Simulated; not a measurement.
HfCo: a fit and a missing row

HfCo, Pm-3m, a = 3.110 Å. The structure is a COD entry; whether it is the stable form wasn't checked. The program: PBEsol, PAW, 420 eV, Γ-centred 14×14×14 mesh on 2 atoms, Gaussian smearing 0.10 eV; no spin polarisation. Symmetry fixes shape and atoms, so the cell is only scaled; pressure is positive in compression.

```tsv
V (Å³/atom)	P (GPa)
14.138	12.53
14.589	5.80
15.040	0.00
15.492	-5.00
15.943	?
```

Q: Take V0 = 15.040 Å³/atom, fit the third-order Birch–Murnaghan form to the other rows, and predict the missing pressure.

A: With the Eulerian strain f = ½[(V0/V)^(2/3) − 1] and y = P/[3f(1 + 2f)^(5/2)], the form is the line y = B0 + 1.5 B0 (B0′ − 4) f. Rows (f, y): 0.02105, 179.0; 0.01025, 179.3; -0.00977, 179.2. Means f = 0.007177, y = 179.17; Σ(Δf)² = 0.0004891, ΣΔfΔy = -0.002467; the slope is their ratio. y = 179.2 − 5.045 f GPa, so B0 = 179.2 GPa and B0′ = 4 + 2 × (-5.045)/(3 × 179.2) = 3.98. At V = 15.943, f = -0.01906, y = 179.30 and P = -9.30 GPa. The run gave -9.31 GPa, so the fit is 0.01 GPa too high, within twice the rms miss on the fitted rows (0.005 GPa). The form still works here, 33 % of the fitted range beyond its end.

Spin polarisation was left out, and a magnetic state may lie lower. Spin–orbit coupling is left out, which can shift energies with elements as heavy as these.

Wall time of the runs with 2 atoms in the input, where recorded: PBEsol single point (4 runs), 9 to 12 s each on one thread of Arm Neoverse N1; PBEsol cell relaxation, 15 s on 2 threads of Intel Xeon Platinum 8488C (Sapphire Rapids). Each time covers all that its run computed. The hosts were shared, and the program was a development build.
